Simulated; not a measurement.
# KCuF$_{3}$: reading a single point

```
K Cu F
1.0
    -2.90280    2.90280    3.88968
     2.90280   -2.90280    3.88968
     2.90280    2.90280   -3.88968
K Cu F
2 2 6
Direct
  0.25000 0.25000 0.00000
  0.75000 0.75000 0.00000
  0.50000 0.00000 0.50000
  0.00000 0.50000 0.50000
  0.75000 0.25000 0.50000
  0.25000 0.75000 0.50000
  0.72300 0.22300 0.94600
  0.22300 0.27700 0.50000
  0.27700 0.77700 0.05400
  0.77700 0.72300 0.50000
```

Single point with PBE, no spin polarisation. Cutoff 420 eV, PAW datasets, 8×8×8 Γ-centred k mesh, fermi-dirac filling (width 0.1 eV).

Give the Bader charges.

Bader charges in e: K +0.89, Cu +1.27, F -0.72. In the mean Cu gives up most and F takes most.

Where is the largest force?

The largest is on F8 (and as large on other atoms): 0.82 eV/Å, components (-0.58, 0.58, 0.00). It makes 180° with the line to a nearest neighbour, Cu4 at 1.83 Å, pointing away from it.

What happens at the Fermi level?

It is a metal, with about 2.2 states/eV a cell as the mean within 0.25 eV of the Fermi level, mostly Cu d (64 %) and F p (32 %).

What does the stress say?

The pressure is 6.9 GPa (compression positive), so with the atoms held at these fractions the cell would first expand; the forces are large, so a full relaxation may end otherwise.

Origin: a database entry at a rescaled volume. Caveats: the Fermi level lies in a narrow band between gaps, which spin or distortion may split.

Cost: the run behind this (10 atoms in its input) needed 83 s of wall time on one thread (processor not recorded). Launch command: `dft run input.yaml --threads 1 --pin off --max-ram 2560MiB --backend cpu --events-out ev --progress --plain --runs-dir out`. The program was a development build.
